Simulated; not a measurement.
**Si3Mo5 at a changed volume: Electric field gradients**

The cell is a COD entry, relaxed with PBE at fixed cell and then changed (volume scaled by 0.94, ions relaxed).

Space group I4/mcm (No. 140); a = 9.4236, c = 4.8000 Å.

| site | Wyckoff | site symmetry | x | y | z |
| --- | --- | --- | --- | --- | --- |
| Si1 | 4a | 422 | 0.0000 | 0.0000 | 0.2500 |
| Si3 | 8h | m.2m | 0.6677 | 0.1677 | 0.5000 |
| Mo7 | 4b | -42m | 0.5000 | 0.0000 | 0.7500 |
| Mo9 | 16k | m.. | 0.0766 | 0.2237 | 0.0000 |

One atom of each set is listed; the run and its k-mesh use a cell of 16 atoms with edges of 7.08, 7.08, 7.08 Å.

All values are calculated (DFT, PBE, plane waves and PAW, scalar-relativistic, 420 eV cutoff, Γ-centred 8×8×8 k-points, Fermi–Dirac smearing 0.05 eV), not measured.

V_zz is the principal component of the electric field gradient with the largest magnitude, η = (V_xx − V_yy)/V_zz and C_Q = eQV_zz/h.

⁹⁵Mo: I = 5/2, Q = -22.00 mb. Q values from Pyykkö, Mol. Phys. 116, 1328 (2018).

(1) Which values are expected at the nuclei?

## Answers

(1) 

```
site  atoms                               first shell  V_zz (10²¹ V/m²)     η  C_Q (MHz)
 Si1      2            2 Si at 2.40 Å, 8 Mo at 2.53 Å              3.46  0.00          –
 Si3      4                      10 Mo at 2.47–2.75 Å              4.13  0.34          –
 Mo7      2      10 Mo at 2.40–2.96 Å, 4 Si at 2.54 Å              4.08  0.00      -2.17
 Mo9      8  6 Si at 2.47–2.75 Å, 9 Mo at 2.66–3.15 Å              4.45  0.81      -2.37
```

An axis of threefold or higher order runs through Si1 and Mo7, so V_zz lies along it and η is zero.

Si has no stable isotope with a ground-state quadrupole moment in the table, so no C_Q is given.

The run finds no gap above 0.1 eV (a metal, or nearly one), so the gradients can move by 10 % or more with the k-mesh. Without spin–orbit coupling (the program notes it for Mo) the gradients can shift by some per cent, and by up to a factor of two, as the program warns. At this changed cell the PBE pressure is 22 GPa.

The run behind this (16 atoms in its input) took 43 s of wall time on 4 threads of Intel Xeon Platinum 8375C (Ice Lake), with a peak memory of 1.6 GiB. Command: `dft run input.yaml --threads 4 --pin off --max-ram 8192MiB --backend cpu --events-out ev --progress --plain --runs-dir out`. The host was shared, and the program was a development build.
